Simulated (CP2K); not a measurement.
The system is NaTiO2.

```
Ti Na O
1.0
     5.67240    0.00000    0.00000
     4.87210    2.90496    0.00000
     4.87210    1.34224    2.57627
Ti Na O
1 1 2
Cartesian
  7.7083 2.1236 1.2881
  0.0000 0.0000 0.0000
  3.6413 1.0032 0.6085
  11.7752 3.2440 1.9678
```

The cell comes from a database or a generator and needn't be the stable form of this composition.

Base run:

| Property | Result |
| --- | --- |
| Program | CP2K 2026.2 |
| Functional | vdW-DF2 |
| Potentials or basis | POTENTIAL_UZH Ti GTH-PBE-q12, Na GTH-PBE-q9, O GTH-PBE-q6; TZVP-MOLOPT-PBE-GTH basis |
| Density cutoff | 19048 eV |
| k mesh | 10 × 10 × 10 |
| Occupations | fermi-dirac, width 0.05 eV |
| Spin | no spin polarisation |

Its results: band gap on the k mesh none (metal or under the smearing width); pressure 9.0 GPa; largest force 0.587 eV/Å.

After a change of settings the same cell gave: band gap on the k mesh none (metal or under the smearing width); pressure -7.1 GPa; largest force 0.051 eV/Å. Which change was it?
A. functional from vdW-DF2 to r2SCAN
B. functional from vdW-DF2 to PW91
C. functional from vdW-DF2 to LDA
D. functional from vdW-DF2 to HLE16

C.

Caveats: the potentials were made for another functional, which shifts forces and pressure; the basis of atomic orbitals isn't converged, which shifts pressures, moduli and gaps; an odd number of electrons without spin polarisation forces a metal; a magnetic or distorted state may lie lower; semilocal functionals often make such compounds metallic where correlation or magnetic order opens a gap, which also shifts bond lengths.

Runs at the PBE level aren't shown here.

Time and hardware: 6 timed runs behind this (inputs of 4 atoms) needed 6.4 to 14 min of wall time each (median 7.1 min), on one thread of Arm Neoverse V1. Of these: LDA band structure, 6.4 min; vdW-DF2 single point, 7 min; PW91 single point, 7.1 min; HLE16 single point, 10 min; r2SCAN band structure, 14 min. Launch command of the longest: `OMP_NUM_THREADS=1 cp2k.psmp -i natio2_bands.inp -o natio2_bands.out`. Each time covers all that its run computed. The hosts were shared with other jobs.
